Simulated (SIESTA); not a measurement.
CuPt:

```
Pt Cu
1.0
     1.36230    0.78652    4.24445
    -1.36230    0.78652    4.24445
     0.00000   -1.57305    4.24445
Pt Cu
1 1
Direct
  0.50000 0.50000 0.50000
  0.00000 0.00000 0.00000
```

The cell comes from a database or a generator and needn't be the stable form of this composition.

| Item | Value |
| --- | --- |
| Program | SIESTA 5.4.2 |
| Task | single point |
| Functional | PBE |
| Potentials or basis | PseudoDojo 0.4 standard (PBE files) |
| Basis | DZP (energy shift 0.003 Ry; two zetas on semicore shells) |
| Grid cutoff | 800 Ry |
| Energy shift | 0.003 Ry |
| k mesh | 11 × 11 × 11 |
| Occupations | fermi-dirac, width 0.05 eV |
| Spin | no spin polarisation |

On this cell: pressure 7.2 GPa; largest force under 0.003 eV/Å; band gap on the k mesh none (metal or under the smearing width).

The same run follows on a disturbed copy (atoms moved at random, drawn with an rms of 0.05 Å):

```
CELL_PARAMETERS angstrom
1.36230 0.78652 4.24445
-1.36230 0.78652 4.24445
0.00000 -1.57305 4.24445
ATOMIC_POSITIONS crystal
Pt 0.50287 0.50280 0.48886
Cu 0.99536 0.98498 0.01210
```

Problem. What changes?

Solution. The energy (extrapolated to zero smearing) moves by +2.3 meV/atom; pressure 7.3 GPa; largest force 0.192 eV/Å; band gap on the k mesh none (metal or under the smearing width).

Forces on the atoms (eV/Å):
```
Pt   0.031 -0.144 -0.122
Cu  -0.031  0.144  0.123
```

Stress tensor (GPa, compression positive):
```
7.40 0.02 0.07
0.02 7.45 0.17
0.07 0.17 7.04
```

Caveats: short orbitals over semicore shells can move pressures by several GPa; the basis of atomic orbitals isn't converged, which shifts pressures, moduli and gaps.

Cost: of two timed runs behind this (PBE single point; inputs of 2 atoms), the shorter took 2.9 min of wall time and the longer 3.2 min, on one thread of Arm Neoverse V1. Launch command: `siesta CuPt.fdf > CuPt.out 2>&1`. The hosts were shared, so the times are rough.
